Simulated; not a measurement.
Runs of the program on TiW. It takes space group Cmmm (No. 65, orthorhombic). Conventional cell: a = 3.187 Å, b = 4.509 Å, c = 4.468 Å, α = 90.00°, β = 90.00°, γ = 90.00°. W (site symmetry mmm) has 4 Ti at 2.74 Å and 4 W at 2.76 Å as nearest neighbours. Ti (site symmetry mmm) has 4 W at 2.74 Å and 4 Ti at 2.76 Å as nearest neighbours. The cell comes from a database or a generator and needn't be the stable form of this composition.

```csv
task,level,spin,cutoff (eV),q mesh,points for each segment of the path,atoms under strain,gap on the mesh (eV),pressure (GPa),V0 of scaled cells (Å³/atom),B0 (GPa)
phonons,PBEsol,off,420,2 × 2 × 2,8,-,none,-,-,-
band structure,PBEsol,"SOC, no magnetisation",420,-,14,-,none,-5.1,-,-
equation of state,LDA,off,420,-,-,-,-,-,15.23,(b)
equation of state,r2SCAN,off,500,-,-,-,-,-,16.00,(a)
elastic constants,PBEsol,off,420,-,-,clamped,none,-5.2,-,-
```

Alike in all rows: potentials or basis built-in PAW; cell as given; k mesh 10 × 10 × 6; smearing fermi-dirac 0.05 eV.

Q: Estimate the missing entries.

A: (a) 206; (b) 220.

Caveats: the PAW data sets come from PBE, with cores solved anew for the run's functional, which leaves a small shift of forces and pressure (some runs); the cell was scaled at fixed shape and fractional positions, which overstates the stiffness of a crystal with free parameters, most of all of layers and chains (some runs); the PAW data sets were made with another functional, which shifts forces and pressure a little (some runs); the cell is more than 3 GPa from zero pressure, which shifts response properties (some runs); elastic constants of metals need much finer meshes, so these are rough (some runs).

A k mesh can miss the band edges, and rows without SOC leave out spin-orbit coupling on W.

A gap of «none» marks a metal or a gap under the smearing width.

Wall time of the runs: LDA equation of state (2 atoms), 17 s; PBEsol band structure with spin-orbit coupling (2 atoms), 27 s; PBEsol elastic-constant run (2 atoms), 33 s; r2SCAN equation of state (2 atoms), 41 s; PBEsol phonon run, 2.4 min. They ran on 2 threads of Arm Neoverse V1. Launch command of the longest: `dft run input.yaml --threads 2 --pin off --max-ram 5632MiB --backend cpu --events-out ev --progress --plain --runs-dir out`. This isn't a like-for-like benchmark. The hosts were shared with other jobs. The program was a development build.
